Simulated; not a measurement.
The system is YNi2P2.

```
Y Ni P
1.0
    -1.92950    1.92950    4.66600
     1.92950   -1.92950    4.66600
     1.92950    1.92950   -4.66600
Y Ni P
1 2 2
Direct
  0.00000 0.00000 0.00000
  0.25000 0.75000 0.50000
  0.75000 0.25000 0.50000
  0.62500 0.62500 0.00000
  0.37500 0.37500 0.00000
```

Base run:

```yaml
Program: an electronic-structure code
Functional: PBE
Potentials_or_basis: built-in PAW
Cutoff: "420 eV (not typed: the program's choice for these potentials)"
k_mesh: 7 × 7 × 7
Occupations: fermi-dirac, width 0.05 eV
Spin: collinear spin, ferromagnetic start
Starting_moments: "[0.0, 1.0, 1.0, 0.0, 0.0] μB"
Hubbard_terms: Ni d U = 2 eV, Y d U = 2 eV
```

Its results: band gap on the k mesh none (metal or under the smearing width); pressure 5.4 GPa; net moment 0.00 μB per cell; largest force 0.374 eV/Å.

Problem. After a change of settings the same cell gave: band gap on the k mesh none (metal or under the smearing width); pressure 14.9 GPa; net moment 0.00 μB per cell; largest force 0.738 eV/Å. Which change was it?
A. hubbard terms from Ni d U = 2 eV, Y d U = 2 eV to Ni d U = 5 eV, Y d U = 5 eV
B. hubbard terms from Ni d U = 2 eV, Y d U = 2 eV to none; hubbard projectors from ortho-atomic (the default) to none
C. hubbard terms from Ni d U = 2 eV, Y d U = 2 eV to Ni d U = 8 eV, Y d U = 8 eV

Solution. C.

Caveats: the magnetic or orbital state may not be the lowest; the cell's inner coordinates are idealised or old, which leaves forces on the atoms; the U is typed as a test and isn't derived for this compound; the starting moments weren't kept.

Wall times with 5 atoms in the input: PBE single point, 4.9 s; PBE+U single point (6 runs), 8.5 to 23 s each. They ran on 2 threads of Intel Xeon 6975P-C (Granite Rapids). Launch command: `dft run input.yaml --threads 2 --pin off --max-ram 5632MiB --backend cpu --events-out ev --progress --plain --runs-dir out`. The times give a sense of scale, and aren't a controlled comparison. The hosts were shared, and the program was a development build.
